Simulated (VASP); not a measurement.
# AgO (F-43m) in VASP: reference runs, part 2 of 2

VASP 6.6.1. Earlier steps stand in the parts before.

## Step 3: Single point, PBE (atoms moved at random, drawn with an rms of 0.05 Å)

Input file INCAR:

```
  PREC = Accurate
  ENCUT = 520
  EDIFF = 1E-7
  ISMEAR = -1
  SIGMA = 0.05
  LREAL = False
  LASPH = True
  NELM = 60
  ALGO = Normal
  ISIF = 2
  LWAVE = False
  LCHARG = False
  GGA = PE
  NBANDS = 16
```

Input file KPOINTS:

```
regular mesh
0
Gamma
  10 10 10
```

Input file POSCAR:

```
AgO
1.0
    0.0000000000      2.4080000000      2.4080000000
    2.4080000000      0.0000000000      2.4080000000
    2.4080000000      2.4080000000      0.0000000000
Ag O
1 1
Direct
    0.0155860000     -0.0120760000     -0.0127230000
    0.7482600000      0.7439300000      0.7488590000
```

Potentials or basis: VASP PAW PBE potentials, release 64 (Ag, O).

The run is started by

```sh
> cat potpaw_PBE.64/Ag/POTCAR potpaw_PBE.64/O/POTCAR > POTCAR
> mpirun -np 1 vasp_std > vasp.out
```

OUTCAR:

```text
PREC = Accurate
   ENCUT = 520
   EDIFF = 1E-7
   ISMEAR = -1
   LREAL = False
   LASPH = True
   NELM = 60
   ISIF = 2
   GGA = PE

 ion  position               nearest neighbor table
   1  0.016  0.988  0.987-   2 2.04   2 2.09   2 2.10   2 2.12
   2  0.748  0.744  0.749-   1 2.04   1 2.09   1 2.10   1 2.12

  LATTYP: Found a face centered cubic cell.
 ALAT       =     4.8160000000

  Lattice vectors:

 A1 = (   0.0000000000,   2.4080000000,   2.4080000000)
 A2 = (   2.4080000000,   0.0000000000,   2.4080000000)
 A3 = (   2.4080000000,   2.4080000000,   0.0000000000)

Analysis of symmetry for initial positions (statically):
=====================================================================
 Subroutine PRICEL returns:
 Original cell was already a primitive cell.

 Routine SETGRP: Setting up the symmetry group for a
 face centered cubic supercell.

 Subroutine GETGRP returns: Found  1 space group operations
 (whereof  1 operations were pure point group operations)
 out of a pool of 48 trial point group operations.

The static configuration has the point symmetry C_1 .

Analysis of symmetry for dynamics (positions and initial velocities):
=====================================================================
 Subroutine PRICEL returns:
 Original cell was already a primitive cell.

 Routine SETGRP: Setting up the symmetry group for a
 face centered cubic supercell.

 Subroutine GETGRP returns: Found  1 space group operations
 (whereof  1 operations were pure point group operations)
 out of a pool of 48 trial point group operations.

The dynamic configuration has the point symmetry C_1 .

 Subroutine INISYM returns: Found  1 space group operations
 (whereof  1 operations are pure point group operations),
 and found     1 'primitive' translations

----------------------------------------------------------------------------------------

                                     Primitive cell

  volume of cell :      27.9254

  direct lattice vectors                    reciprocal lattice vectors
     0.000000000  2.408000000  2.408000000    -0.207641196  0.207641196  0.207641196
     2.408000000  0.000000000  2.408000000     0.207641196 -0.207641196  0.207641196
     2.408000000  2.408000000  0.000000000     0.207641196  0.207641196 -0.207641196

  length of vectors
     3.405426258  3.405426258  3.405426258     0.359645101  0.359645101  0.359645101

  position of ions in fractional coordinates (direct lattice)
     0.015586000  0.987924000  0.987277000
     0.748260000  0.743930000  0.748859000

  ion indices of the primitive-cell ions
   primitive index   ion index
                 1           1
                 2           2

----------------------------------------------------------------------------------------

 KPOINTS: regular mesh

Automatic generation of k-mesh.
 Grid dimensions read from file:
 generate k-points for:   10   10   10

 Generating k-lattice:

  Cartesian coordinates                     Fractional coordinates (reciprocal lattice)
    -0.020764120  0.020764120  0.020764120     0.100000000  0.000000000  0.000000000
     0.020764120 -0.020764120  0.020764120     0.000000000  0.100000000  0.000000000
     0.020764120  0.020764120 -0.020764120     0.000000000  0.000000000  0.100000000

  Length of vectors
     0.035964510  0.035964510  0.035964510

  Shift w.r.t. Gamma in fractional coordinates (k-lattice)
     0.000000000  0.000000000  0.000000000

 Subroutine IBZKPT returns following result:
 ===========================================

 Found    504 irreducible k-points:

 Following reciprocal coordinates:
            Coordinates               Weight
  0.000000  0.000000  0.000000      1.000000
  0.100000  0.000000  0.000000      2.000000
  0.000000  0.100000  0.000000      2.000000
  0.000000  0.000000  0.100000      2.000000
  0.100000  0.100000  0.100000      2.000000
  0.200000  0.000000  0.000000      2.000000
[... 42 lines left out ...]
  0.400000  0.100000  0.000000      2.000000
  0.000000  0.400000  0.100000      2.000000
 [... further k-points ...]
   k-points           NKPTS =    504   k-points in BZ     NKDIM =    504   number of bands    NBANDS=     16
   number of dos      NEDOS =    301   number of ions     NIONS =      2
   total plane-waves  NPLWV =  21952
   dimension x,y,z NGX =    28 NGY =   28 NGZ =   28
   dimension x,y,z NGXF=    56 NGYF=   56 NGZF=   56
   ions per type =               1   1
   NGX,Y,Z   is equivalent  to a cutoff of  13.67, 13.67, 13.67 a.u.
   NGXF,Y,Z  is equivalent  to a cutoff of  27.34, 27.34, 27.34 a.u.
 SYSTEM =  unknown system
   PREC   = accura    normal or accurate (medium, high low for compatibility)
   ISTART =      0    job   : 0-new  1-cont  2-samecut
   ICHARG =      2    charge: 1-file 2-atom 10-const
   ISPIN  =      1    spin polarized calculation?
   LNONCOLLINEAR =      F non collinear calculations
   LSORBIT =      F    spin-orbit coupling
   LASPH  =      T    aspherical Exc in radial PAW
   ENCUT  =  520.0 eV  38.22 Ry    6.18 a.u.   6.33  6.33  6.33*2*pi/ulx,y,z
   NELM   =     60;   NELMIN=  2; NELMDL= -5     # of ELM steps
   EDIFF  = 0.1E-06   stopping-criterion for ELM
   LREAL  =      F    real-space projection
   EDIFFG = 0.1E-05   stopping-criterion for IOM
   NSW    =      0    number of steps for IOM
   IBRION =     -1    ionic relax: 0-MD 1-quasi-New 2-CG
   NFREE  =      0    steps in history (QN), initial steepest desc. (CG)
   ISIF   =      2    stress and relaxation
   ISYM   =      2    0-nonsym 1-usesym 2-fastsym
   POTIM  = 0.5000    time-step for ionic-motion
   TEBEG  =    0.0;   TEEND  =   0.0 temperature during run
   PSTRESS=    0.0 pullay stress
   NELECT =      17.0000    total number of electrons
   NUPDOWN=      -1.0000    fix difference up-down
   EMIN   =  10.00;   EMAX   =-10.00  energy-range for DOS
   EFERMI =   0.00;   METHOD = LEGACY
   ISMEAR =    -1;   SIGMA  =   0.05  broadening in eV -4-tet -1-fermi 0-gaus
   EFERMI_NEDOS =   21; number of points for ismear=-14 and -15
   IALGO  =     38    algorithm
   IMIX   =      4    mixing-type and parameters
     AMIX     =   0.40;   BMIX     =  1.00
     AMIX_MAG =   1.60;   BMIX_MAG =  1.00
  volume/ion in A,a.u.               =      13.96        94.22
  Fermi-wavevector in a.u.,A,eV,Ry     =   1.387473  2.621944 26.192336  1.925082
  Thomas-Fermi vector in A             =   2.511691
   LORBIT       =      0    0 simple, 1 ext, 2 COOP (PROOUT), +10 PAW based schemes
   GGA     = PE    functional components
   LHFCALC =     F    Hartree Fock is set to
   AEXX    =    0.0000 exact exchange contribution
   IVDW    =     0    specifies the selected vdW correction
   LEPSILON=     F    determine dielectric tensor
   LRPA    =     F    only Hartree local field effects (RPA)
 non-spin polarized calculation
  energy-cutoff  :      520.00
  volume of cell :       27.93
 maximum number of plane-waves:       763
 NGX is ok and might be reduce to    28
   NGX = 13   NGY = 13   NGZ = 13

 number of electron      17.0000001 magnetization

 Free energy of the ion-electron system (eV)
  ---------------------------------------------------
  ext. energy  EPLUGINS =         0.00000000
  ---------------------------------------------------
  free energy    TOTEN  =        -7.08760848 eV

  energy without entropy =       -7.06935632  energy(sigma->0) =       -7.07848240

 E-fermi :   4.9858     XC(G=0): -11.0087

 val. band max:        4.9851818012   @ k =   0.2000   0.1000   0.5000
 cond. band min:       4.9906074188   @ k =  -0.1000   0.1000   0.4000
 fundamental gap:      0.0054256176
 Fermi energy:         4.9857979055

 k-point     1 :       0.0000    0.0000    0.0000
  band No.  band energies     occupation
      1     -13.4749      2.00000
      2      -1.2205      2.00000
      3      -1.0439      2.00000
      4      -0.9510      2.00000
      5       1.6955      2.00000
      6       1.6976      2.00000
[... 8 lines left out ...]
     15      24.7005      0.00000
     16      24.7698      0.00000

 k-point     2 :       0.1000    0.0000    0.0000
  band No.  band energies     occupation
      1     -13.4383      2.00000
      2      -1.2396      2.00000
      3      -0.9861      2.00000
      4      -0.8979      2.00000
      5       1.6778      2.00000
      6       1.6784      2.00000
[... 8 lines left out ...]
     15      24.4325      0.00000
     16      24.4430      0.00000
[... 691 lines left out ...]
      5       1.5769      2.00000
      6       1.8356      2.00000
[... 8 lines left out ...]
     15      24.1954      0.00000
     16      25.5315      0.00000

 k-point    40 :       0.1000    0.1000   -0.2000
  band No.  band energies     occupation
      1     -13.2553      2.00000
      2      -1.0977      2.00000
      3      -0.7944      2.00000
      4      -0.7040      2.00000
      5       1.5816      2.00000
      6       1.8149      2.00000
[... 8 lines left out ...]
     15      24.2107      0.00000
     16      25.5484      0.00000

 [... further k-points ...]
[... 5 lines left out ...]
  --------------------------------------------------------------------------------------
  -------------------------------------------------------------------------------------
  Total        3.1379523      3.1505089      3.1459724     -0.2863828      0.4126456     -0.1921727
  in kB      180.0352234    180.7556363    180.4953638    -16.4307772     23.6749088    -11.0256135
  external PRESSURE =     180.4287412 kB  Pullay stress =       0.0000000 kB

 VOLUME and BASIS-vectors are now :
 -----------------------------------------------------------------------------
  energy-cutoff  :      520.00
  volume of cell :       27.93
      direct lattice vectors                 reciprocal lattice vectors
     0.000000000  2.408000000  2.408000000    -0.207641196  0.207641196  0.207641196
     2.408000000  0.000000000  2.408000000     0.207641196 -0.207641196  0.207641196
     2.408000000  2.408000000  0.000000000     0.207641196  0.207641196 -0.207641196

 POSITION                                       TOTAL-FORCE (eV/Angst)
 -----------------------------------------------------------------------------------
      4.75628      2.41489      2.41645         0.199608     -0.121357     -0.149007
      3.59464      3.60506      3.59319        -0.199608      0.121357      0.149007
 -----------------------------------------------------------------------------------
    total drift:                                0.000129     -0.000062     -0.000084

  FREE ENERGIE OF THE ION-ELECTRON SYSTEM (eV)
  ---------------------------------------------------
  free  energy   TOTEN  =        -7.0876084800 eV

  energy  without entropy=       -7.0693563228  energy(sigma->0) =       -7.07848240
```

stdout:

```text
POSCAR found type information on POSCAR AgO
 POSCAR found :  2 types and       2 ions
 scaLAPACK will be used
 LDA part: xc-table for (Slater+PW92), standard interpolation
 POSCAR, INCAR and KPOINTS ok, starting setup
 FFT: planning ... GRIDC
 FFT: planning ... GRID_SOFT
 FFT: planning ... GRID
 WAVECAR not read
 entering main loop
```

It took 4.7 min on 1 thread of Intel Xeon Platinum 8488C (Sapphire Rapids), shared host; peak memory 0.33 GiB.

Results:

```
Free energy            : -7.0876 eV
Pressure               : 18.0 GPa
Largest force          : 0.277 eV/Å
Band gap on the k mesh : none (metal or under the smearing width)
```

Forces on the atoms (eV/Å):
```
Ag   0.200 -0.121 -0.149
O   -0.200  0.121  0.149
```

Caveat: an odd number of electrons without spin polarisation forces a metal; a magnetic or distorted state may lie lower.
